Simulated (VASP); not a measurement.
Crystal: Sr3SnO.

```
CELL_PARAMETERS angstrom
5.12000 0.00000 0.00000
0.00000 5.12000 0.00000
0.00000 0.00000 5.12000
ATOMIC_POSITIONS crystal
Sn 0.00000 0.00000 0.00000
Sr 0.50000 0.50000 0.00000
Sr 0.50000 0.00000 0.50000
Sr 0.00000 0.50000 0.50000
O 0.50000 0.50000 0.50000
```

* Program: VASP 6.6.1
* Task: single point
* Functional: PBE
* Potentials or basis: VASP PAW PBE potentials, release 64 (Sn_d, Sr_sv, O)
* Cutoff: 520 eV
* k mesh: 5 × 5 × 5
* Occupations: fermi-dirac, width 0.05 eV
* Spin: no spin polarisation

On this cell: pressure 1.6 GPa; largest force zero by symmetry; band gap on the k mesh none (metal or under the smearing width).

The same run follows on a disturbed copy (atoms moved at random, drawn with an rms of 0.05 Å):

```
Sn Sr O
1.0
     5.12000    0.00000    0.00000
     0.00000    5.12000    0.00000
     0.00000    0.00000    5.12000
Sn Sr O
1 3 1
Direct
  0.99944 0.00305 0.98282
  0.50811 0.50571 0.99869
  0.50033 0.99340 0.49873
  0.00070 0.49662 0.50116
  0.50395 0.50522 0.50031
```

What does the disturbed cell give?

The energy (extrapolated to zero smearing) moves by +3.9 meV/atom; pressure 1.7 GPa; largest force 0.290 eV/Å; band gap on the k mesh none (metal or under the smearing width).

Forces in eV/Å, atoms in the order of the input:
```
Sn   0.046 -0.029  0.204
Sr  -0.103 -0.123  0.000
Sr  -0.010  0.286 -0.050
Sr   0.101 -0.013 -0.080
O   -0.034 -0.121 -0.075
```

Stress tensor (GPa, compression positive):
```
 1.69 -0.01  0.00
-0.01  1.81 -0.04
 0.00 -0.04  1.70
```

Run times: of two timed runs behind this (PBE single point; inputs of 5 atoms), the shorter needed 30 s of wall time and the longer 3.4 min, on one MPI rank of AMD EPYC 9R45 (Zen 5). Launch command: `mpirun -np 1 vasp_std > vasp.out`. The hosts were shared with other jobs, which can slow a run.
